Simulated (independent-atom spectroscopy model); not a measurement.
**X-ray fluorescence of EuMg₂**

Material: EuMg₂, density 3.654 g/cm³ (from a cell in the Crystallography Open Database). Calculated with the Sherman equation for a thick sample under monochromatic light: primary fluorescence only, ideal detector. Only a fixed set of main lines is modelled (Kα, Kβ; from Sc Lℓ, Lη, Lα, Lβ1-4,6,15, Lγ1-3; from Gd Mα and Mβ, which are rough), and Siegbahn partners within 80 eV are merged at their weighted mean. Lines under 1 keV or 0.3 % are left out.

Conditions: 15 keV photons, incidence 60°, take-off 40° from the surface.

| energy (keV) | assignment | relative intensity | depth (μm) |
| --- | --- | --- | --- |
| 5.177 | Eu Lℓ | 3.2 | 5.3 |
| 5.817 | Eu Lη | 1.6 | 6.8 |
| 5.843 | Eu Lα1,2 | 100.0 | 6.8 |
| 6.438 | Eu Lβ4 | 11.5 | 8.3 |
| 6.457 | Eu Lβ1 | 73.4 | 8.3 |
| 6.571 | Eu Lβ3 | 17.3 | 8.6 |
| 6.617 | Eu Lβ6 | 1.2 | 8.7 |
| 6.844 | Eu Lβ2,15 | 22.8 | 9.3 |
| 7.484 | Eu Lγ1 | 8.2 | 5.4 |
| 7.784 | Eu Lγ2,3 | 3.7 | 4.6 |

The depth is the 1/e sampling depth of each line in this geometry.

No peak is listed for Mg: its lines are not excited, lie outside the range or fall under the cut.
